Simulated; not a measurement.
# ZrSnTe (P4/nmm): settings compared, part 2 of 2

The steps go on from the part before.

### 3 Relaxation of cell and atoms, r2SCAN

input.yaml

```yaml
crystal:
  lattice:
    - [4.09707926, 0.0, 0.0]
    - [0.0, 4.09707926, 0.0]
    - [0.0, 0.0, 8.78583658]
  atoms:
    - { symbol: Te, position: [0.0, 0.5, 0.38058654] }
    - { symbol: Te, position: [0.5, 0.0, 0.61941346] }
    - { symbol: Sn, position: [0.5, 0.5, 0.0] }
    - { symbol: Sn, position: [0.0, 0.0, 0.0] }
    - { symbol: Zr, position: [0.0, 0.5, 0.73643463] }
    - { symbol: Zr, position: [0.5, 0.0, 0.26356537] }
hamiltonian:
  xc: r2scan
  pseudopotentials: { kind: paw }
kpoints:
  mp_grid: { grid: [7, 7, 3] }
scf:
  occupations: { method: fermi_dirac, width: 0.05 }
output:
  forces: true
  stress: true
  eigenvalues: true
  write_density: true
  write_potential: true
  elf: true
  volumetric_format: npy
relax:
  f_tol: 0.01
  max_steps: 40
  cell: { stress_tol: 0.05 }
```

Potentials or basis: built-in PAW.

Launch:

```
$ dft run input.yaml --threads 2 --pin off --max-ram 5632MiB --backend cpu --events-out ev --progress --plain --runs-dir out
```

Output:

```text
Warning: RAYON_NUM_THREADS=2 ignored (pool sized by the plan → 2); use --threads N
Engine: dft, x86_64-unknown-linux-gnu
Pseudopotentials: kind: paw
Pseudopotential: Te, paw, valence charge 16, recommended cutoff 500 eV (meta_gga), Te.paw
Pseudopotential: Sn, paw, valence charge 14, recommended cutoff 500 eV (meta_gga), Sn.paw
Pseudopotential: Zr, paw, valence charge 12, recommended cutoff 500 eV (meta_gga), Zr.paw
Functional definition: r2SCAN
  parameter k0 = 0.174
  parameter k1 = 0.065
  parameter a1 = 4.9479
  exchange = r2scan_x(k0 = k0, k1 = k1, a1 = a1)
  correlation = r2scan_c
Crystal: 6 atoms, lattice volume = 147.480 Å³
Basis set: ecut = 500 eV, 3801 PW (Γ), exchange–correlation on 120×120×288 points (64 copies of the dense FFT grid, shifted against one another)
Bands: 51, of which v1, the nominal top of the filled ones, is band 42 counted from 1 (41 counted from 0)
Symmetry: 16 space group operations
Space group: P4/nmm (ITA 129), of the structure as read, at distance tolerance 5.3e-5 Å
k-points: 20 of 147
Non-local potential: Te, projectors of the file, l = 0: 2, l = 1: 2, l = 2: 2, l = 3: 2
Non-local potential: Sn, projectors of the file, l = 0: 2, l = 1: 2, l = 2: 2, l = 3: 2
Non-local potential: Zr, projectors of the file, l = 0: 3, l = 1: 2, l = 2: 2, l = 3: 2
PAW form: soft (Blöchl's): semilocal exchange-correlation on the pseudo side does not see the compensation charge
PAW frozen core: Te, regenerated for the run's functional (the file was generated under x = pbe(κ = 0.804, μ = 0.2195149727645171), c = pbe(β = 0.06672455060314922))
PAW frozen core: Sn, regenerated for the run's functional (the file was generated under x = pbe(κ = 0.804, μ = 0.2195149727645171), c = pbe(β = 0.06672455060314922))
PAW frozen core: Zr, regenerated for the run's functional (the file was generated under x = pbe(κ = 0.804, μ = 0.2195149727645171), c = pbe(β = 0.06672455060314922))
PAW one-centre angular grid: Te, 590 points (default); XC on 160 Gauss nodes
PAW one-centre angular grid: Sn, 590 points (default); XC on 249 of its mesh's 2787 points in the sphere
PAW one-centre angular grid: Zr, 590 points (default); XC on 160 Gauss nodes
Initial density: superposition of atomic densities (neutral atoms: chi_scale 0, normalization atom), corrected by the library's trained network
Initial wavefunctions: pseudopotential atomic-orbital guess
Functional: x = r2scan, c = r2scan; τ floored in thin density (d = 2e-4 eV/Å³)
SCF iter   1: F=—  HF=-34461.576413 eV  |F-HF|=—  |Δ(HF+E_count)|=         —  Δρ=7.67e-3  dr2=1.45e-1  dr2_τ=2.03e-2  ethr=1.77e-3  ⟨swp⟩=8.2  Hψ=4060  notcnv=0
preconditioner: auto → Resta (q_TF=auto, 2.484 Å⁻¹)  ε∞=6.0  [insulator: Δε(μ)=0.146 eV  Ē_g=7.262 eV  σ=0.050 eV  W_gap=0.62  n_scr=38 (ndim 8)  ℏωp=16.2 eV  f_vac=0.000  D(μ)=0.76/eV (n_scr^D=2)  ε∞_Penn≈6.0]
SCF iter   2: F=—  HF=-34461.688485 eV  |F-HF|=—  |Δ(HF+E_count)|=   1.12e-1  Δρ=3.89e-3  dr2=2.07e-2  dr2_τ=2.42e-3  ethr=1.73e-4  ⟨swp⟩=3.0  Hψ=1905  notcnv=0  defer=20
[... 39 lines left out ...]
SCF iter   3: F=-34461.695064 eV  HF=-34461.695064 eV  |F-HF|=0.00e0  |Δ(HF+E_count)|=  7.42e-10  Δρ=3.33e-7  dr2=4.50e-11  dr2_τ=4.18e-11  ethr=1.00e-12  ⟨swp⟩=7.7  Hψ=5998  notcnv=0
SCF 4 converged in 3 iterations: F = -34461.695064 eV  dr2 = 4.50e-11
relax step   4: F+E_penalty+E_count = -34461.69506363 eV  Δ(F+E_penalty+E_count) = +4.186e-5 eV  max|allowed force component| = 1.644e-3 eV/Å  Δτ_max = 0.0000 Å  P = +0.013 GPa  Ω = 147.319 Å³  stress off target by 1.44e-2 GPa  SCF on the basis re-selected at this cell (its energy is not comparable with the rows above)  (3 SCF iters)
basis re-selected at this cell: Δ(F+E_penalty+E_count) = +4.186e-5 eV, ΔP = -0.000 GPa vs the last step (what re-selecting the basis moved, of the pressure what is left beyond the Pulay correction that the steps carried, after the strain that the cell walked since its last selection, with what the two solves' SCF thresholds leave and, on support functions, any second-order correction that the steps lacked; it is no measure of the basis error at this ecutwfc). This SCF's stress stands 1.44e-2 GPa from its target on what of the cell is left free (relax.cell.stress_tol is 5.00e-2 GPa) and its largest allowed force component is 1.64e-3 eV/Å (relax.f_tol is 1.00e-2 eV/Å): within both
SCF converged after 3 iterations
Free energy (F): -34461.695064 eV
Harris-Foulkes:  -34461.695064 eV  (|F-HF|=0.00e0)
Internal energy: -34461.688920 eV  (E = F + TS)
E sigma→0 (E₀):  -34461.691992 eV
Entropy (-TS):   -0.006144 eV (-1.024 meV/atom)
Fermi energy:    13.410014 eV
--- Per-component energies (eV) ---
  E_band       = -782.180657
  E_kinetic    = 1401.658180
  E_local      = -4845.502859  (includes V_loc(G=0)·N_el)
  E_nonlocal   = -525.587672
  E_hartree    = 2837.128024
  E_xc         = -1292.688125
  E_vxc        = -856.007642  (∫ρ·V_xc dr)
  E_paw        = -23639.235123  (= ΣΔE_a)
  E_vpaw       = -1682.072929  (= ΣTr[D̂ρ^β])
  E_aug_tail   = -0.000055  (compensation charges beyond the density's cutoff)
  E_vtau       = 51.076133  (kinetic-family band-sum trace: ∫τ·v_τ [+ j·A + Jᵃ·Aᵃ] dr)
  E_ewald      = -8399.172157
  E_core_change = 1.710867  (= ΣΔE_core)
  E_smearing   = -0.006144  (= −TS)
  E_closure    = -0.000000  (closes the sum)
  Σ components = -34461.695064   (vs F -34461.695064, Δ=0.00e0)
--- Forces (eV/Å), atoms counted from 1 ---
  atom   1  Te    -0.00000000     0.00000000    -0.00164444
  atom   2  Te     0.00000000    -0.00000000     0.00164444
  atom   3  Sn    -0.00000000     0.00000000    -0.00000000
  atom   4  Sn     0.00000000    -0.00000000     0.00000000
  atom   5  Zr     0.00000000    -0.00000000     0.00109351
  atom   6  Zr    -0.00000000     0.00000000    -0.00109351
  max |Σ_I F_I| component: 0.00e0 eV/Å
--- Stress (GPa, compression-positive) ---
        0.014401       0.000000       0.000000
        0.000000       0.014401       0.000000
        0.000000       0.000000       0.010311
  P = ⅓ Tr σ = 0.0130 GPa (0.130 kbar)
--- Band table (eV; the first three rows and the last of 20) ---
  k-point 0: bands = ["-38.2679", "-38.2676", "-24.8118", "-24.8015", "-24.7961", "-24.7905", "-24.7859", "-24.7859", "-24.7838", "-24.7766", "-24.7752", "-24.7752", "-15.6066", "-15.6066", "-15.6060", "-15.6060", "-15.5498", "-15.5338", "-9.3038", "-9.0757", "-8.9164", "-8.8479", "-8.8479", "-8.6494", "-8.6494", "-8.6377", "-8.5772", "-8.4260", "-0.1921", "1.5369", "2.2173", "8.6014", "8.6644", "9.9162", "9.9162", "9.9908", "10.6805", "10.6805", "11.5401", "12.0589", "12.0589", "12.8425", "13.6844", "13.6989", "14.0794", "14.1677", "14.2468", "14.2468", "16.1584", "16.6463", "16.6463"]
  k-point 1: bands = ["-38.2678", "-38.2677", "-24.8118", "-24.8015", "-24.7961", "-24.7905", "-24.7859", "-24.7859", "-24.7838", "-24.7766", "-24.7752", "-24.7752", "-15.6076", "-15.6076", "-15.6050", "-15.6050", "-15.5472", "-15.5364", "-9.3038", "-9.0757", "-8.9163", "-8.8479", "-8.8479", "-8.6494", "-8.6494", "-8.6377", "-8.5772", "-8.4260", "-0.1233", "1.2359", "2.4921", "7.7765", "9.9241", "9.9241", "10.0222", "10.0534", "10.6431", "10.6431", "11.4080", "11.7784", "12.0819", "12.0819", "13.9760", "13.9861", "14.0830", "14.1637", "14.4352", "14.4352", "15.9181", "16.2917", "16.2917"]
  k-point 2: bands = ["-38.2675", "-38.2672", "-24.8119", "-24.8027", "-24.7954", "-24.7903", "-24.7854", "-24.7849", "-24.7833", "-24.7769", "-24.7756", "-24.7754", "-15.6168", "-15.6164", "-15.6049", "-15.6044", "-15.5480", "-15.5336", "-9.2650", "-9.0512", "-8.8970", "-8.8393", "-8.8382", "-8.6606", "-8.6593", "-8.6561", "-8.5915", "-8.4749", "-0.0410", "1.5855", "2.3868", "8.1487", "8.5296", "8.7272", "9.9366", "10.0814", "10.8049", "10.8460", "11.6275", "11.6486", "12.2117", "12.8057", "13.8297", "13.8706", "13.9959", "14.3130", "14.4378", "15.0512", "16.2879", "16.4430", "16.6588"]
  k-point 19: bands = ["-38.2640", "-38.2640", "-24.8086", "-24.8081", "-24.7886", "-24.7880", "-24.7877", "-24.7872", "-24.7784", "-24.7780", "-24.7751", "-24.7748", "-15.6490", "-15.6486", "-15.6464", "-15.6461", "-15.5313", "-15.5308", "-9.0778", "-9.0432", "-8.8735", "-8.8640", "-8.8317", "-8.8098", "-8.6416", "-8.6316", "-8.5797", "-8.5546", "1.4004", "1.5120", "5.3536", "6.0865", "7.4976", "7.7470", "8.1471", "8.5542", "9.7242", "10.1704", "10.1880", "10.4523", "11.1356", "11.2232", "14.9255", "14.9981", "15.1932", "15.3023", "15.4028", "15.7696", "15.9769", "16.3637", "16.9392"]
--- Relaxed structure (3 steps of the walk, 2 accepted, 1 SCFs on fresh bases) ---
  F+E_penalty+E_count = -34461.69506363 eV   max|allowed force component| = 1.644e-3 eV/Å   (the final SCF, on the basis selected at the relaxed cell)
  cell:  # Å, volume = 147.3191 Å³
    - [4.094327423712563, 1.8668707311676255e-35, 3.7337414623352507e-34]
    - [5.600612193502876e-35, 4.094327423712563, -1.8668707311676254e-34]
    - [6.405351761742142e-34, -4.003344851088839e-34, 8.78807685039014]
  atoms:
    - { symbol: Te, position: [-5.214882106172849e-35, 0.5, 0.38019834068504116] }
    - { symbol: Te, position: [0.5, -1.0691058840368783e-50, 0.6198016593149587] }
    - { symbol: Sn, position: [0.5, 0.5, 8.226893839216683e-21] }
    - { symbol: Sn, position: [4.627289756181542e-35, -1.448908652612274e-70, 8.22689383921677e-21] }
    - { symbol: Zr, position: [6.610413937402227e-36, 0.5, 0.7365512491369096] }
    - { symbol: Zr, position: [0.5, 0.0, 0.2634487508630903] }
```

Run time: 29 s. Hardware: 2 threads of AMD EPYC 7R13 (Zen 3), shared host; peak memory 0.87 GiB.

What came out:

- Free energy: -34461.6951 eV
- Relaxed volume: 24.55 Å³/atom
- Relaxed cell: a = 4.094 Å, b = 4.094 Å, c = 8.788 Å, α = 90.00°, β = 90.00°, γ = 90.00°
- Space group after relaxing (to 0.05 Å): P4/nmm (No. 129)
- Energy gained by relaxing: 0.0 meV/atom
- Ionic steps: 3
- Pressure after relaxing: 0.0 GPa
- Band gap on the k mesh: 0.17 eV, indirect (least direct gap 0.48 eV)

The path:
```tsv
step	energy change (eV)	largest force (eV/Å)	volume (Å³)
1	0.0000	0.0317	147.48
2	-0.0002	0.0016	147.32
3	-0.0002	0.0016	147.32
```

Final structure:
```cif
data_structure
_symmetry_space_group_name_H-M 'P 1'
_symmetry_Int_Tables_number 1
_cell_length_a 4.0943
_cell_length_b 4.0943
_cell_length_c 8.7881
_cell_angle_alpha 90.000
_cell_angle_beta 90.000
_cell_angle_gamma 90.000
_cell_volume 147.32
loop_
_atom_site_label
_atom_site_type_symbol
_atom_site_fract_x
_atom_site_fract_y
_atom_site_fract_z
_atom_site_occupancy
Te1 Te 0.00000 0.50000 0.38020 1
Te2 Te 0.50000 0.00000 0.61980 1
Sn1 Sn 0.50000 0.50000 0.00000 1
Sn2 Sn 0.00000 0.00000 0.00000 1
Zr1 Zr 0.00000 0.50000 0.73655 1
Zr2 Zr 0.50000 0.00000 0.26345 1
```

Levels at points of the mesh, in eV from the valence-band top:
```
           k point  band 40  band 41  band 42  band 43  band 44  band 45
(0.00, 0.00, 0.00)    -1.26    -1.26    -0.48     0.36     0.38     0.76
```

Caveat: odd divisions of the mesh miss points on the zone boundary, where band edges often lie, so the gap on the mesh can be too wide; the plane-wave basis is chosen anew once the cell has moved, so the energies of steps on either side of that aren't comparable; spin-orbit coupling is left out, which moves the levels of the heavy elements; the PAW data sets come from PBE, with cores solved anew for the run's functional, which leaves a small shift of forces and pressure.
